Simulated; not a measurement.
Set up this calculation, as the native input.

- Task: relaxation of cell and atoms
- Functional: PBEsol
- Potentials or basis: built-in PAW
- Cutoff: 420 eV (not typed: the program's choice for these potentials)
- k mesh: 11 × 11 × 11
- Occupations: fermi-dirac, width 0.05 eV
- Spin: no spin polarisation
- Hubbard terms: Cu d U = 4.5 eV
- Hubbard projectors: ortho-atomic (the default)
- Double counting: fll (the default)

CuO:

```
Cu O
1.0
     0.00000    2.11656    2.11656
     2.11656    0.00000    2.11656
     2.11656    2.11656    0.00000
Cu O
1 1
Direct
  0.02950 0.02810 0.90803
  0.47050 0.47190 0.59197
```

The cell comes from a database or a generator and needn't be the stable form of this composition.

These files were run (other wordings do the same):

input.yaml

```yaml
crystal:
  lattice:
    - [0.0, 2.11656, 2.11656]
    - [2.11656, 0.0, 2.11656]
    - [2.11656, 2.11656, 0.0]
  atoms:
    - { symbol: Cu, position: [0.02949772, 0.02810087, 0.90802599] }
    - { symbol: O, position: [0.47050228, 0.47189913, 0.59197401] }
hamiltonian:
  xc: pbesol
  pseudopotentials: { kind: paw }
  hubbard: { sites: [{ species: Cu, l: d, u_eff: 4.5 }] }
kpoints:
  mp_grid: { grid: [11, 11, 11] }
scf:
  occupations: { method: fermi_dirac, width: 0.05 }
output:
  forces: true
  stress: true
  eigenvalues: true
relax:
  f_tol: 0.01
  max_steps: 40
  cell: { stress_tol: 0.05 }
```

Potentials or basis: built-in PAW.

Run with:

```console
$ dft run input.yaml --threads 2 --pin off --max-ram 5632MiB --backend cpu --events-out ev --progress --plain --runs-dir out
```

It gave:

```
Relaxed volume                         : 9.20 Å³/atom
Relaxed cell                           : a = 2.963 Å, b = 2.963 Å, c = 2.963 Å, α = 60.00°, β = 60.00°, γ = 60.00°
Space group after relaxing (to 0.05 Å) : Fm-3m (No. 225)
Energy gained by relaxing              : 222.9 meV/atom
Ionic steps                            : 10
Pressure after relaxing                : 0.0 GPa
Band gap on the k mesh                 : none (metal or under the smearing width)
```

Caveat: the electronic state changed during the relaxation; the plane-wave basis is chosen anew once the cell has moved, so the energies of steps on either side of that aren't comparable; the pressure holds a Pulay correction of +0.9 GPa for the finite cutoff; an odd number of electrons without spin polarisation forces a metal; a magnetic or distorted state may lie lower; the run has no spin polarisation; U without spin polarisation on a metal has little footing; the PAW data sets come from PBE, with cores solved anew for the run's functional, which leaves a small shift of forces and pressure.

Wall time 2.7 min on 2 threads of Arm Neoverse V1, on a shared host, peak memory 0.65 GiB.
